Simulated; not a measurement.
## Settings compared: MnCO3

Run with:

```bash
dft run input.yaml --threads 1 --pin off --max-ram 2560MiB --backend cpu --events-out ev --progress --plain --runs-dir out
```

input.yaml:

```yaml
crystal:
  lattice:
    - [2.42275805, 1.39878365, 5.29321619]
    - [-2.42275805, 1.39878365, 5.29321619]
    - [0.0, -2.79755714, 5.29321619]
  atoms:
    - { symbol: Mn, position: [0.0, 0.0, 0.0] }
    - { symbol: Mn, position: [0.5, 0.5, 0.5] }
    - { symbol: C, position: [0.25, 0.25, 0.25] }
    - { symbol: C, position: [0.75, 0.75, 0.75] }
    - { symbol: O, position: [0.5195, 0.9805, 0.25] }
    - { symbol: O, position: [0.25, 0.5195, 0.9805] }
    - { symbol: O, position: [0.9805, 0.25, 0.5195] }
    - { symbol: O, position: [0.4805, 0.0195, 0.75] }
    - { symbol: O, position: [0.75, 0.4805, 0.0195] }
    - { symbol: O, position: [0.0195, 0.75, 0.4805] }
  symmetry: { tolerance: 0.0003 }
kpoints:
  mp_grid: { grid: [5, 5, 5], shift: [0, 0, 0] }
magnetization:
  spin_polarized: false
scf:
  occupations: { method: fermi_dirac }
hamiltonian:
  pseudopotentials: { kind: paw }
  xc: r2scan
basis:
  ecutwfc: 500
output:
  forces: true
  stress: true
  eigenvalues: true
```

Origin of the cell: a database entry, scaled a little.

The smearing width isn't typed, so it takes its default of 0.1 eV.

Output of this run (shortened):

```
Warning: crystal.lattice misses the space group found at crystal.symmetry.tolerance 3.0e-4 in a digit that the deck types, which is why this is a warning: making the lattice exact moves one o […]
Pseudopotentials: kind: paw
Pseudopotential: Mn, paw, valence charge 15, recommended cutoff 500 eV (meta_gga), Mn.paw
Pseudopotential: C, paw, valence charge 4, recommended cutoff 500 eV (meta_gga), C.paw
Pseudopotential: O, paw, valence charge 6, recommended cutoff 500 eV (meta_gga), O.paw
Functional definition: r2SCAN
  exchange = r2scan_x(k0 = k0, k1 = k1, a1 = a1)
  correlation = r2scan_c
Crystal: 10 atoms, lattice volume = 107.629 Å³
Basis set: ecut = 500 eV, 2713 PW (Γ), exchange–correlation on 180×180×180 points (64 copies of the dense FFT grid, shifted against one another)
Bands: 47, of which v1, the nominal top of the filled ones, is band 37 counted from 1 (36 counted from 0)
[… 12 lines left out …]
Initial density: superposition of atomic densities (neutral atoms: chi_scale 0, normalization atom), corrected by the library's trained network
Functional: x = r2scan, c = r2scan; τ floored in thin density (d = 2e-4 eV/Å³)
SCF iter   1: F=—  HF=-11716.805120 eV  Δρ=1.67e-2  dr2=2.23e-1  dr2_τ=1.00e0  defer=5
SCF iter   2: F=—  HF=-11717.052092 eV  Δρ=7.47e-3  dr2=4.65e-2  dr2_τ=1.24e-2  defer=19
SCF iter   3: F=—  HF=-11717.042484 eV  Δρ=3.11e-3  dr2=8.94e-3  dr2_τ=6.24e-4  defer=19
SCF iter   4: F=—  HF=-11717.041547 eV  Δρ=3.13e-3  dr2=3.65e-3  dr2_τ=1.24e-4  defer=19
SCF iter   5: F=—  HF=-11717.041044 eV  Δρ=1.14e-3  dr2=8.54e-4  dr2_τ=3.46e-5  defer=19
SCF iter   6: F=—  HF=-11717.041009 eV  Δρ=4.77e-4  dr2=1.65e-4  dr2_τ=1.25e-5  defer=19
SCF iter   7: F=—  HF=-11717.041003 eV  Δρ=1.35e-4  dr2=1.70e-5  dr2_τ=3.99e-7  defer=19
SCF iter   8: F=—  HF=-11717.040902 eV  Δρ=3.12e-5  dr2=8.09e-7  dr2_τ=2.89e-8  defer=19
SCF iter   9: F=—  HF=-11717.040902 eV  Δρ=1.98e-5  dr2=2.06e-7  dr2_τ=7.51e-9  defer=19
SCF iter  10: F=-11717.040902 eV  HF=-11717.040902 eV  Δρ=6.68e-6  dr2=2.14e-8  dr2_τ=6.76e-10
SCF 1 converged in 10 iterations: F = -11717.040902 eV  dr2 = 2.14e-8
SCF converged after 10 iterations
Free energy (F): -11717.040902 eV
Harris-Foulkes:  -11717.040902 eV  (|F-HF|=1.53e-8)
Internal energy: -11716.575219 eV  (E = F + TS)
E sigma→0 (E₀):  -11716.808061 eV
Entropy (-TS):   -0.465683 eV (-46.568 meV/atom)
Fermi energy:    7.495044 eV
--- Per-component energies (eV) ---
  E_band       = -873.633467
  E_kinetic    = 1827.701110
  E_local      = -7165.267655  (includes V_loc(G=0)·N_el)
  E_nonlocal   = 838.296390
  E_hartree    = 2749.290325
  E_xc         = -738.321178
  E_vxc        = -1066.039587  (∫ρ·V_xc dr)
  E_paw        = -3790.193057  (= ΣΔE_a)
  E_vpaw       = -876.838064  (= ΣTr[D̂ρ^β])
  E_aug_tail   = 0.006167  (compensation charges beyond the density's cutoff)
  E_vtau       = 69.920205  (kinetic-family band-sum trace: ∫τ·v_τ [+ j·A + Jᵃ·Aᵃ] dr)
  E_ewald      = -5437.280043
  E_core_change = -0.807279  (= ΣΔE_core)
  E_smearing   = -0.465683  (= −TS)
  Σ components = -11717.040902   (vs F -11717.040902, Δ=0.00e0)
--- Forces (eV/Å), atoms counted from 1 ---
  atom   1  Mn     0.000000     0.000000     0.000000
[… 4 lines left out …]
  atom   6  O      0.049424    -0.085605     0.000000
  atom   7  O      0.049424     0.085605    -0.000000
  atom   8  O      0.098849     0.000000     0.000000
  atom   9  O     -0.049424     0.085605    -0.000000
  atom  10  O     -0.049424    -0.085605     0.000000
  max |Σ_I F_I| component: 1.39e-17 eV/Å
--- Stress (GPa, compression-positive) ---
      -23.213400      -0.000000       0.000000
       -0.000000     -23.213400       0.000001
        0.000000       0.000001     -19.313467
  P = ⅓ Tr σ = -21.9134 GPa (-219.134 kbar)
```

The same input was run again with these changes:

1. `hamiltonian.xc` r2scan → revpbe
2. `total_charge` default → -1; `basis.ecutrho_ratio` default → 8
3. `kpoints.mp_grid.grid` [5, 5, 5] → [8, 8, 8]; `scf.occupations.method` fermi_dirac → tetrahedron_uncorrected; `total_charge` default → -1
4. `scf.n_extra_bands` default → 0; `scf.occupations` { method: fermi_dirac } → { method: fermi_dirac, width: 0.3 }; `scf.max_iter` default → 60

```csv
run,end,SCF iterations,P (GPa),max force component (eV/Å),moment (μB),ΔE(σ→0) (meV/atom)
base,converged,10,-21.91,0.099,–,0
1,converged,8,-13.69,0.476,–,–
2,converged,9,–,0.363,–,–
3,converged,11,–,0.315,–,–
4,input refused,0,–,–,–,–
```

Energies are compared only where functional, datasets, charge and starting cell are the same.

Caveats of the base run: no spin polarisation, so a magnetic state may lie lower; the k mesh is coarse if the cell is a metal.

Run 1: forces of this functional can be a tenth off on datasets made under PBE.
Run 2: charged cell with a uniform background, whose pressure depends on convention.
Run 3: charged cell with a uniform background, whose pressure depends on convention.

The base run took 14 s on 1 thread of Arm Neoverse V2 (shared host), peak memory 0.82 GiB, from the program's own first density.
